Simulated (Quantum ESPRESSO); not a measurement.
Input of a Quantum ESPRESSO 7.5 run:

The input pw.in:

```
&CONTROL
  calculation = 'vc-relax'
  prefix = 'pwscf'
  outdir = './tmp'
  pseudo_dir = './pseudo'
  tprnfor = .true.
  tstress = .true.
  disk_io = 'low'
  nstep = 40
  forc_conv_thr = 0.0004
  etot_conv_thr = 1d-05
/
&SYSTEM
  ibrav = 0
  nat = 4
  ntyp = 2
  ecutwfc = 64
  ecutrho = 515
  nbnd = 34
  occupations = 'smearing'
  smearing = 'fd'
  degauss = 0.00367493
/
&ELECTRONS
  conv_thr = 8d-10
  electron_maxstep = 120
  mixing_beta = 0.5
/
&IONS
  ion_dynamics = 'bfgs'
/
&CELL
  cell_dynamics = 'bfgs'
  press = 200
  press_conv_thr = 0.3
/
ATOMIC_SPECIES
Cu    63.5460 cu_pbesol_v1.2.uspp.F.UPF
O     15.9990 o_pbesol_v1.2.uspp.F.UPF
CELL_PARAMETERS bohr
   4.4254551250   -3.2338883171    0.0000000000
   4.4254551250    3.2338883171    0.0000000000
  -1.6063190351    0.0000000000    9.5579879301
ATOMIC_POSITIONS bohr
Cu     1.4095680449   -1.6169441585    4.7789939651
Cu     2.2127275625    1.6169441585    0.0000000000
O      3.2207158487    0.5277705733    7.1684909476
O      4.0238753662   -0.5277705733    2.3894969825
K_POINTS automatic
6 6 3 0 0 0
```

Potentials or basis: GBRV 1.5 PBEsol.

The run is started by

```bash
$ OMP_NUM_THREADS=1 mpirun -n 2 pw.x -nk 2 -in pw.in > pw.out
```

(1) What does it give for the band gap on the k mesh?

(2) Predict the space group after relaxing (to 0.05 Å).

(3) Estimate the relaxed volume.

(4) Predict the relaxed cell.

Results:

(1) none (metal or under the smearing width).

(2) C2/c (No. 15).

(3) 8.80 Å³/atom.

(4) a = 2.807 Å, b = 2.807 Å, c = 5.011 Å, α = 101.94°, β = 101.94°, γ = 66.94°.

Caveat: the k mesh is coarse (spacing up to 0.41 Å⁻¹), so the values aren't converged; the run has no spin polarisation; semilocal functionals often make such compounds metallic where correlation or magnetic order opens a gap, which also shifts bond lengths.

Run time: the PBEsol cell relaxation behind this (4 atoms in its input) took 7.7 min of wall time on 2 MPI ranks of Arm Neoverse V2. The host was shared with other jobs.
